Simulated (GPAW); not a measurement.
# PbO (Litharge) (P4/nmm) in GPAW: convergence with response cutoff (eV)

Aim: find how far response cutoff (eV) must go before the results for PbO (Litharge) settle, at LDA. This setting moves, with any that are tied to it; all else stays.

All numbers are computed with GPAW 26.7.0; they aren't measurements. Logs are shortened: lines on timing, memory, paths and dates and some standing lists are left out, and cuts for length are marked. The log counts tension as positive stress, the text compression.

## 1. Starting point

Symmetry: P4/nmm, No. 129, tetragonal system. The conventional cell has a = 3.990 Å, b = 3.990 Å, c = 5.010 Å, α = 90.00°, β = 90.00°, γ = 90.00°. Pb (site symmetry 4mm) is surrounded by 4 O at 2.33 Å. O (site symmetry -4m2) has 4 Pb at 2.33 Å as nearest neighbours.

## 2. With response cutoff (eV) 10

run.py reads:

```python
import numpy as np
from ase.dft.bandgap import bandgap
from ase.io import read, write
from gpaw import GPAW, PW
from gpaw.response.df import DielectricFunction

atoms = read('PbO.cif')

calc = GPAW(mode=PW(600),
            xc='LDA',
            kpts={'size': (6, 6, 5), 'gamma': True},
            occupations={'name': 'fermi-dirac', 'width': 0.001},
            nbands=33,
            convergence={'density': 1e-06},
            maxiter=150,
            txt='gpaw.txt')
atoms.calc = calc
energy = atoms.get_potential_energy()
calc.write('gs.gpw')
write('result.traj', atoms)
print(f'Energy: {energy:.6f} eV')
print('Fermi level:', round(calc.get_fermi_level(), 4), 'eV')
print(f'Gap: {bandgap(calc)[0]:.4f} eV, direct: {bandgap(calc, direct=True)[0]:.4f} eV')

for size in [(4, 4, 3)]:
    name = 'x'.join(str(n) for n in size)
    dense = calc.fixed_density(kpts={'size': size, 'gamma': True},
                               nbands=74, convergence={'bands': 68, 'eigenstates': 1e-7},
                               update_fermi_level=True, txt=f'dense-{name}.txt')
    dense.write(f'{name}.gpw', mode='all')
    df = DielectricFunction(f'{name}.gpw', frequencies=np.array([0.0]), hilbert=False, eta=0.001,
                            ecut=10, nbands=68, intraband=False, txt=f'df-{name}.txt')
    for xc in ['RPA']:
        for direction in ['x', 'y', 'z', [0, 1, 1], [1, 0, 1], [1, 1, 0]]:
            e0, e = df.get_macroscopic_dielectric_constant(xc=xc, direction=direction)
            print(f'{name} {xc} {direction}: {e0:.4f} without, {e:.4f} with local fields')
```

PbO.cif reads:

```cif
data_PbO
_cell_length_a 3.99000000
_cell_length_b 3.99000000
_cell_length_c 5.01000000
_cell_angle_alpha 90.00000000
_cell_angle_beta 90.00000000
_cell_angle_gamma 90.00000000
_space_group_name_H-M_alt 'P1'
_space_group_name_Hall 'P 1'
_space_group_IT_number 1
loop_
_space_group_symop_operation_xyz
'x,y,z'
loop_
_atom_site_label
_atom_site_type_symbol
_atom_site_symmetry_multiplicity
_atom_site_Wyckoff_symbol
_atom_site_fract_x
_atom_site_fract_y
_atom_site_fract_z
_atom_site_occupancy
Pb1 Pb 1 a 0.5000000000 0.0000000000 0.7600000000 1
Pb2 Pb 1 a 0.0000000000 0.5000000000 0.2400000000 1
O1 O 1 a 0.5000000000 0.5000000000 0.0000000000 1
O2 O 1 a 0.0000000000 0.0000000000 0.0000000000 1
```

Potentials or basis: the program's PAW data sets (release 1.2.1) made for this functional, pw.

Run with:

```console
$ OMP_NUM_THREADS=1 python run.py
```

Wall time 2.5 min (1 thread of Intel Xeon Platinum 8259CL at 2.50GHz (Skylake/Cascade Lake), shared host); peak memory 0.42 GiB.

What came out:

```
Free energy                             : -25.2316 eV
Band gap on the k mesh                  : 1.10 eV, indirect (least direct gap 2.07 eV)
Electronic dielectric tensor (diagonal) : 7.81, 7.81, 6.50
```

## 3. With response cutoff (eV) 20

Edit run.py of step 2 so:

```diff
@@ -31,3 +31,3 @@
     df = DielectricFunction(f'{name}.gpw', frequencies=np.array([0.0]), hilbert=False, eta=0.001,
-                            ecut=10, nbands=68, intraband=False, txt=f'df-{name}.txt')
+                            ecut=20, nbands=68, intraband=False, txt=f'df-{name}.txt')
     for xc in ['RPA']:
```

PbO.cif is that of step 2.

Potentials or basis: the program's PAW data sets (release 1.2.1) made for this functional, pw.

Run with:

```console
$ OMP_NUM_THREADS=1 python run.py
```

Run time: 2.7 min. Hardware: 1 thread of Intel Xeon Platinum 8259CL at 2.50GHz (Skylake/Cascade Lake), shared host; peak memory 0.42 GiB.

What came out:

```
Free energy                             : -25.2316 eV
Band gap on the k mesh                  : 1.10 eV, indirect (least direct gap 2.07 eV)
Electronic dielectric tensor (diagonal) : 7.36, 7.36, 6.12
```

## 4. With response cutoff (eV) 30

Edit run.py of step 3 so:

```diff
@@ -31,3 +31,3 @@
     df = DielectricFunction(f'{name}.gpw', frequencies=np.array([0.0]), hilbert=False, eta=0.001,
-                            ecut=20, nbands=68, intraband=False, txt=f'df-{name}.txt')
+                            ecut=30, nbands=68, intraband=False, txt=f'df-{name}.txt')
     for xc in ['RPA']:
```

PbO.cif is that of step 3.

Run with:

```console
$ OMP_NUM_THREADS=1 python run.py
```

Run time: 2.4 min. Hardware: 1 thread of Intel Xeon Platinum 8259CL at 2.50GHz (Skylake/Cascade Lake), shared host; peak memory 0.42 GiB.

It converged, with:

```yaml
Free_energy: -25.2316 eV
Band_gap_on_the_k_mesh: 1.10 eV, indirect (least direct gap 2.07 eV)
Electronic_dielectric_tensor_diagonal: 7.15, 7.15, 6.05
```

## 5. With response cutoff (eV) 50

Edit run.py of step 4 so:

```diff
@@ -31,3 +31,3 @@
     df = DielectricFunction(f'{name}.gpw', frequencies=np.array([0.0]), hilbert=False, eta=0.001,
-                            ecut=30, nbands=68, intraband=False, txt=f'df-{name}.txt')
+                            ecut=50, nbands=68, intraband=False, txt=f'df-{name}.txt')
     for xc in ['RPA']:
```

PbO.cif is that of step 4.

Run with:

```console
$ OMP_NUM_THREADS=1 python run.py
```

Run time: 2.4 min. Hardware: 1 thread of Intel Xeon Platinum 8259CL at 2.50GHz (Skylake/Cascade Lake), shared host; peak memory 0.42 GiB.

Results (log left out):

| Property | Result |
| --- | --- |
| Free energy | -25.2316 eV |
| Band gap on the k mesh | 1.10 eV, indirect (least direct gap 2.07 eV) |
| Electronic dielectric tensor (diagonal) | 7.12, 7.12, 6.02 |

## 6. With response cutoff (eV) 80

Edit run.py of step 5 so:

```diff
@@ -31,3 +31,3 @@
     df = DielectricFunction(f'{name}.gpw', frequencies=np.array([0.0]), hilbert=False, eta=0.001,
-                            ecut=50, nbands=68, intraband=False, txt=f'df-{name}.txt')
+                            ecut=80, nbands=68, intraband=False, txt=f'df-{name}.txt')
     for xc in ['RPA']:
```

PbO.cif is that of step 5.

Potentials or basis: the program's PAW data sets (release 1.2.1) made for this functional, pw.

Run with:

```console
$ OMP_NUM_THREADS=1 python run.py
```

Wall time 2.3 min (1 thread of Intel Xeon Platinum 8259CL at 2.50GHz (Skylake/Cascade Lake), shared host); peak memory 0.42 GiB.

Results (log left out):

| Item | Value |
| --- | --- |
| Free energy | -25.2316 eV |
| Band gap on the k mesh | 1.10 eV, indirect (least direct gap 2.07 eV) |
| Electronic dielectric tensor (diagonal) | 7.07, 7.07, 6.00 |

## 7. With response cutoff (eV) 120

Edit run.py of step 6 so:

```diff
@@ -31,3 +31,3 @@
     df = DielectricFunction(f'{name}.gpw', frequencies=np.array([0.0]), hilbert=False, eta=0.001,
-                            ecut=80, nbands=68, intraband=False, txt=f'df-{name}.txt')
+                            ecut=120, nbands=68, intraband=False, txt=f'df-{name}.txt')
     for xc in ['RPA']:
```

PbO.cif is that of step 6.

Run with:

```console
$ OMP_NUM_THREADS=1 python run.py
```

Wall time 2.3 min (1 thread of Intel Xeon Platinum 8259CL at 2.50GHz (Skylake/Cascade Lake), shared host); peak memory 0.44 GiB.

It converged, with:

| Property | Result |
| --- | --- |
| Free energy | -25.2316 eV |
| Band gap on the k mesh | 1.10 eV, indirect (least direct gap 2.07 eV) |
| Electronic dielectric tensor (diagonal) | 6.98, 6.98, 5.95 |

## 8. With response cutoff (eV) 160

Edit run.py of step 7 so:

```diff
@@ -31,3 +31,3 @@
     df = DielectricFunction(f'{name}.gpw', frequencies=np.array([0.0]), hilbert=False, eta=0.001,
-                            ecut=120, nbands=68, intraband=False, txt=f'df-{name}.txt')
+                            ecut=160, nbands=68, intraband=False, txt=f'df-{name}.txt')
     for xc in ['RPA']:
```

PbO.cif is that of step 7.

Potentials or basis: the program's PAW data sets (release 1.2.1) made for this functional, pw.

Run with:

```console
$ OMP_NUM_THREADS=1 python run.py
```

gpaw.txt:

```text
__  _  _
 | _ |_)|_||  |
 |__||  | ||/\| - 26.7.0

Input parameters:
  mode=PW(ecut=600.0),
  convergence={'density': 1e-06},
  kpts=MonkhorstPack(size=(6, 6, 5), gamma=True),
  maxiter=150,
  nbands=33,
  occupations=Occupations(name='fermi-dirac', width=0.001),
  xc=XC(name='LDA')

Diagonalizing LCAO Hamiltonian
Converting LCAO to pw mode
   .---------.
  /|         |
 * |         |
 | |  Pb     |
 | |         |
 | |         |
 |Pb---------.
 |/    O    /
 O---------*

Atoms  # Å, Bohr magnetons
|   | symbol |        x |        y |        z |    initial magnetic moments |
|---|--------|----------|----------|----------|-----------------------------|
| 0 |     Pb | 1.995000 | 0.000000 | 3.807600 | ( 0.0000,  0.0000,  0.0000) |
| 1 |     Pb | 0.000000 | 1.995000 | 1.202400 | ( 0.0000,  0.0000,  0.0000) |
| 2 |      O | 1.995000 | 1.995000 | 0.000000 | ( 0.0000,  0.0000,  0.0000) |
| 3 |      O | 0.000000 | 0.000000 | 0.000000 | ( 0.0000,  0.0000,  0.0000) |

Unit cell  # Å
| periodic |        x |        y |        z |  lengths |    angles |
|----------|----------|----------|----------|----------|-----------|
|      yes | 3.990000 | 0.000000 | 0.000000 | 3.990000 | 90.000000 |
|      yes | 0.000000 | 3.990000 | 0.000000 | 3.990000 | 90.000000 |
|      yes | 0.000000 | 0.000000 | 5.010000 | 5.010000 | 90.000000 |

Number of symmetries: 8
Symmetry operations  # r_c * U_cc + t_c -> r_c
|   | kind |            matrix            |
|---|------|------------------------------|
| 0 |  E   |  1, 0, 0,  0, 1, 0,  0, 0, 1 |
| 1 |  σ   |  1, 0, 0,  0,-1, 0,  0, 0, 1 |
| 2 |  C2  |  0, 1, 0,  1, 0, 0,  0, 0,-1 |
| 3 |  S4  |  0, 1, 0, -1, 0, 0,  0, 0,-1 |
| 4 |  S4  |  0,-1, 0,  1, 0, 0,  0, 0,-1 |
| 5 |  C2  |  0,-1, 0, -1, 0, 0,  0, 0,-1 |
| 6 |  σ   | -1, 0, 0,  0, 1, 0,  0, 0, 1 |
| 7 |  C2  | -1, 0, 0,  0,-1, 0,  0, 0, 1 |

BZ-sampling:
  Number of BZ points: 180
  Number of IBZ points: 30

  Monkhorst-Pack size: [6, 6, 5]
  Monkhorst-Pack shift: [0.08333333333333333, 0.08333333333333333, 0.0]

K-points  # in reciprocal-cell coordinates
|     |                                coordinates |     weight |
|-----|--------------------------------------------|------------|
|   0 | (  0.00000000,   0.00000000,   0.00000000) | 0.00555556 |
|   1 | (  0.00000000,   0.00000000,   0.20000000) | 0.01111111 |
|   2 | (  0.00000000,   0.00000000,   0.40000000) | 0.01111111 |
|   3 | (  0.16666667,   0.00000000,   0.00000000) | 0.02222222 |
|   4 | (  0.16666667,   0.00000000,   0.20000000) | 0.04444444 |
|   5 | (  0.16666667,   0.00000000,   0.40000000) | 0.04444444 |
|   6 | (  0.16666667,   0.16666667,   0.00000000) | 0.02222222 |
|   7 | (  0.16666667,   0.16666667,   0.20000000) | 0.04444444 |
|   8 | (  0.16666667,   0.16666667,   0.40000000) | 0.04444444 |
|   9 | (  0.33333333,   0.00000000,   0.00000000) | 0.02222222 |
| ... |                                            |            |
|  29 | (  0.50000000,   0.50000000,   0.40000000) | 0.01111111 |

Plane wave coefficients: 2692
Cutoff: 600.0 eV

Spin-components: 1 (collinear spins)
Bands:           33
Projectors:      22
Spin-degeneracy: 2
Datatype:        complex128

Parallelization:
  kpt:    1
  domain: 1
  band:   1

Density:
  Valence electrons: 40.0
  Components: 1
  Grid points: [24 24 30]
  Charge: 0.0  # |e|

Potential:
  Grid points: [24 24 30]

species:
  Pb:
    name:    Lead
    Z:       82.0
    valence: 14
    core:    68
    charge:  0.0  # [|e|]
    compensation charges:
      type: gauss
      rc: 0.38  # [Å]
      lmax: 2
    cutoffs:
      filter: 2.36  # [Å]
      core: 2.43  # [Å]
    projectors
    | kind |    occ | energy [eV] | rcut [Å] |
    |------|--------|-------------|----------|
    |   6s |  2.000 |     -12.249 |    1.259 |
    |   6p |  2.000 |      -3.713 |    1.275 |
    |   5d | 10.000 |     -21.326 |    1.217 |
    |    s |        |      14.962 |    1.259 |
    |    p |        |      23.498 |    1.275 |
    |    d |        |       5.885 |    1.217 |

    Using partial waves for Pb as LCAO basis

  O:
    name:    Oxygen
    Z:       8.0
    valence: 6
    core:    2
    charge:  0.0  # [|e|]
    compensation charges:
      type: gauss
      rc: 0.21  # [Å]
      lmax: 2
    cutoffs:
      filter: 1.17  # [Å]
      core: 0.83  # [Å]
    projectors
    | kind |    occ | energy [eV] | rcut [Å] |
    |------|--------|-------------|----------|
    |   2s |  2.000 |     -23.752 |    0.688 |
    |   2p |  4.000 |      -9.195 |    0.598 |
    |    s |        |       3.459 |    0.688 |
    |    p |        |      18.016 |    0.598 |
    |    d |        |       0.000 |    0.619 |

    Using partial waves for O as LCAO basis

Reference energy: -1137997.683398  # eV

eigensolver:
  PPCG
  Converge bands: occupied
  niter=2

density mixing:
  MSR1-Mixer
  Pratt-step length: 0.05
  Maximum mixing coefficient: 0.75
  Old densities: 10
  SVD Regularization: 0.005
  Good broyden scale: 1.0
  Trust region scale: 1.0
  Backstep threshold: 4.0
  History deletion threshold: 6.0
  Fourier metric: weight=20.0, sigma=0.015

occupation numbers:
  Fermi-Dirac:
    width: 0.0010  # eV

poisson solver:
  ecut: 4800.0  # eV

xc functional:
  name: None

convergence criteria:
- Maximum integral of absolute [dens]ity change: 1e-06 electrons / valence electron
- Maximum [total energy] change in last 3 cyles: 0.0005 eV / valence electron
- Maximum integral of absolute [eigenst]ate change: 4e-08 eV^2 / valence electron
maximum number of iterations: 150

SCF iterations
|iter     | |      energy | eigst |  dens |
|---------|-|-------------|-------|-------|
|iter:   1| |  -29.193211 | +0.07 |       |
|iter:   2| |  -27.866099 | -1.29 | -0.98 |
|iter:   3| |  -25.309801 | -0.74 | -1.05 |
|iter:   4| |  -25.255945 | -2.73 | -1.52 |
|iter:   5| |  -25.232044 | -2.85 | -1.73 |
|iter:   6| |  -25.231541 | -3.74 | -2.60 |
|iter:   7| |  -25.231582c| -5.01 | -3.04 |
|iter:   8| |  -25.231570c| -5.47 | -3.61 |
|iter:   9| |  -25.231565c| -6.32 | -3.93 |
|iter:  10| |  -25.231565c| -7.49c| -4.39 |
|iter:  11| |  -25.231565c| -7.71c| -4.70 |
|iter:  12| |  -25.231565c| -8.04c| -5.63 |
|iter:  13| |  -25.231565c| -8.60c| -6.26c|

Converged in 13 steps
Energy contributions relative to reference atoms: (reference = -1137997.683398)

Energy contributions:
  Kinetic:          31.528199
  Coulomb:         -31.524401
  Zero:             -0.008478
  External:          0.000000
  Xc:              -25.226885
  Entropy:          -0.000000
  Spinorbit:         0.000000
  ----------------------------
  Free energy:     -25.231565
  Extrapolated:    -25.231565

dipole moment: (-28.002645, -28.002645, -28.132045)  # |e|*Ang

Fermi level: 5.250
Eigenvalues  # (at kpt = [0.000, 0.000, 0.000])
| band index |      eig [eV] | occ [0-2] |
|------------|---------------|-----------|
|          0 |       -12.815 |     2.000 |
|        ... |               |           |
|         12 |        -1.969 |     2.000 |
|         13 |        -1.488 |     2.000 |
|         14 |         0.974 |     2.000 |
|         15 |         0.974 |     2.000 |
|         16 |         3.541 |     2.000 |
|         17 |         3.600 |     2.000 |
[... 8 lines left out ...]
|         26 |        12.593 |     0.000 |
|         27 |        13.181 |     0.000 |
|        ... |               |           |
|         32 |        21.187 |     0.000 |

Gap: 1.102 eV
Transition (v -> c):
  (s=0, k=0, n=19, [0.00, 0.00, 0.00]) -> (s=0, k=27, n=20, [0.50, 0.50, 0.00])
Direct/indirect transitions are different
Direct gap: 2.069 eV
Transition at: (s=0, k=27, n=19, [0.50, 0.50, 0.00])
# Writing to gs.gpw (mode='')
```

stdout:

```text
Energy: -25.231565 eV
Fermi level: 5.2501 eV
Gap: 1.1016 eV, direct: 2.0694 eV
4x4x3 RPA x: 7.8056 without, 6.9438 with local fields
4x4x3 RPA y: 7.8056 without, 6.9438 with local fields
4x4x3 RPA z: 6.6456 without, 5.9243 with local fields
4x4x3 RPA [0, 1, 1]: 7.2256 without, 6.4341 with local fields
4x4x3 RPA [1, 0, 1]: 7.2256 without, 6.4341 with local fields
4x4x3 RPA [1, 1, 0]: 7.8056 without, 6.9438 with local fields
```

Wall time 2.4 min (1 thread of Intel Xeon Platinum 8259CL at 2.50GHz (Skylake/Cascade Lake), shared host); peak memory 0.44 GiB.

What came out:

| Property | Result |
| --- | --- |
| Free energy | -25.2316 eV |
| Band gap on the k mesh | 1.10 eV, indirect (least direct gap 2.07 eV) |
| Electronic dielectric tensor (diagonal) | 6.94, 6.94, 5.92 |

## 9. Summary

```
response cutoff (eV)  dielectric constant  SCF cycles  CPU time (s)  peak memory (GiB)
                  10                7.371          13           150               0.42
                  20                6.948          13           160               0.42
                  30                6.781          13           150               0.42
                  50                6.752          13           140               0.42
                  80                6.714          13           140               0.42
                 120                6.636          13           140               0.44
                 160                6.604          13           140               0.44
```

Against the tightest run, the dielectric constant stays within 0.05 from 120 on. The tightest run that finished is the yardstick and may itself not be fully converged.

Caveats: the long-wavelength limit can be off by a per cent or two; spin-orbit coupling is left out, which as a rule narrows the gap of such compounds by several tenths of an eV; an odd mesh through Γ misses points on the zone boundary, where band edges often lie.
